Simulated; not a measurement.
## How NbW stores the work of compression

Level of theory: DFT PBE, scalar-relativistic, plane waves, PAW. Run with 420 eV cutoff, 16×16×10 k-mesh, Gaussian smearing of 0.10 eV, no spin polarisation.

Starting point, cell and atoms relaxed:

```
CELL_PARAMETERS angstrom
1.61380 -2.28027 0.00000
1.61380 2.28027 0.00000
0.00000 0.00000 4.60118
ATOMIC_POSITIONS crystal
Nb 0.00000 0.00000 0.00000
W 0.50000 0.50000 0.50000
```

Cell and atoms were relaxed at each target pressure within the start's symmetry (Cmmm), at zero temperature; other phases can be more stable under pressure. H = E + PV with P the target; E is the free energy at the smearing used, whose derivative the pressure is, per atom and counted from zero pressure.

Spin–orbit coupling is left out, which can shift energies with elements as heavy as these.

| P (GPa) | V (Å³/atom) | E − E0 (meV) | H − H0 (meV) |
| --- | --- | --- | --- |
| 0 | 16.932 | 0.0 | 0.0 |
| 2 | 16.792 | 0.9 | 210.5 |
| 5 | 16.591 | 5.2 | 523.0 |
| 10 | 16.280 | 19.7 | 1035.8 |
| 20 | 15.734 | 70.2 | 2034.4 |
| 40 | 14.858 | 231.9 | 3941.2 |

Q: Thermodynamics gives dH/dP = V along a relaxed path. Integrate V over P by the trapezoid rule and compare with the computed enthalpies.

A: With 1 eV/Å³ = 160.22 GPa, each step adds the mean volume times ΔP / 160.22:
```
P (GPa)  ∫V dP (meV) H − H0 (meV) difference (meV)
      2        210.5         210.5               0.0
      5        523.0         523.0               0.0
     10       1035.9        1035.8               0.1
     20       2035.0        2034.4               0.6
     40       3944.4        3941.2               3.2
```

V(P) curves upward, so the trapezoid rule runs high; integrating a smooth curve through the same points puts that excess at about 2.9 meV at 40 GPa, against the 3.2 meV found.

Q: At 40 GPa, how much of the enthalpy change is stored energy and how much is the PV term?

A: E rises by 232 meV/atom and PV is 40 × 14.858 / 160.22 = 3709 meV/atom, so PV makes 94 % of ΔH. So between rival structures at high pressure a small difference in volume can outweigh the difference in energy: 1 % of this volume is worth 37.1 meV/atom at this pressure.

Q: What bulk modulus do the lowest pressures give?

A: From the pressures that the runs reached, -2.00 GPa (17.081 Å³) and 2.00 GPa (16.792 Å³), B = −ΔP/Δln V = 4.00 / 0.0171 = 234 GPa, a mean over that range.

Timing: 7 of the runs behind this (inputs of 2 atoms) took 54 to 87 s of wall time each (median 65 s), on one thread (processor not recorded). Among them: PBE cell relaxation, 87 s. The program was a development build.
